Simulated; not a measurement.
SiOs:

```
Os Si
1.0
     2.93779    0.00000    0.00000
     0.00000    2.93779    0.00000
     0.00000    0.00000    2.93779
Os Si
1 1
Direct
  0.00000 0.00000 0.00000
  0.50000 0.50000 0.50000
```

The cell comes from a database or a generator and needn't be the stable form of this composition.

Program: an electronic-structure code. Alike in all runs: cell as given.

**Question.** Order these runs on this cell by their pressure, lowest first.
A. level B3LYP+D4; potentials or basis PseudoDojo PBEsol; spin off; k mesh 6 × 6 × 6; cutoff (eV) 1007; smearing methfessel-paxton 0.05 eV; mesh quality not flagged
B. level B3LYP+D4; potentials or basis built-in PAW; spin off; k mesh 5 × 5 × 5; cutoff (eV) 420; smearing gaussian 0.1 eV; other keys scf.n_extra_bands = 4; mesh quality coarse
C. level PBEsol+D3(BJ); potentials or basis NC; spin SOC, no magnetisation; k mesh 9 × 9 × 9; cutoff (eV) 1007; smearing tetrahedron; points for each segment of the path 14; mesh quality not flagged

**Answer.** C (-8.4 GPa), B (-4.2 GPa), A (-2.5 GPa).

Caveats: some runs use coarse meshes; pairwise dispersion overbinds metals, which lowers pressure and volume; the potentials were made for another functional, which shifts forces and pressure (some runs); the thresholds are loose for stress (some runs); with tetrahedron occupations forces and stress needn't match the slope of the energy (some runs).

Runs at the PBE level aren't shown here.

Cost: 3 timed runs behind this (inputs of 2 atoms) took 13 to 20 s of wall time each, on 2 threads of Arm Neoverse V2. For example: B3LYP+D4 single point, 16 s; PBEsol+D3(BJ) band structure with spin-orbit coupling, 20 s. The times give a sense of scale, and aren't a controlled comparison. The hosts were shared, so the times are rough. The program was a development build.
